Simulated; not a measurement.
Crystal: TiNCl.

```
CELL_PARAMETERS angstrom
3.25800 0.00000 0.00000
0.00000 3.93700 0.00000
0.00000 0.00000 7.80300
ATOMIC_POSITIONS crystal
Ti 0.50000 0.00000 0.90000
Ti 0.00000 0.50000 0.10000
Cl 0.00000 0.00000 0.67000
Cl 0.50000 0.50000 0.33000
N 0.00000 0.00000 0.05000
N 0.50000 0.50000 0.95000
```

Base run:

* Program: an electronic-structure code
* Functional: HSE06
* Potentials or basis: built-in PAW
* Cutoff: 420 eV (not typed: the program's choice for these potentials)
* k mesh: 6 × 6 × 4
* Occupations: fermi-dirac, width 0.05 eV
* Spin: no spin polarisation

Its results: band gap on the k mesh 1.62 eV, direct; pressure -0.9 GPa; largest force 0.734 eV/Å.

Task: The run is repeated on the same cell with these changes: functional from HSE06 to PBE0. What comes out?

Result: Band gap on the k mesh 2.29 eV, direct; pressure -1.0 GPa; largest force 0.736 eV/Å.

Caveats: the PAW data sets come from PBE, with cores solved anew for the run's functional, which leaves a small shift of forces and pressure; the thresholds are loose for stress.

Wall time of the runs with 6 atoms in the input: PBE0 band structure, 2.5 min; HSE06 band structure, 2.7 min. They ran on one NVIDIA H100 GPU, with 2 threads of AMD EPYC 7R13 (Zen 3). The times give a sense of scale, and aren't a controlled comparison. The hosts were shared, and the program was a development build.
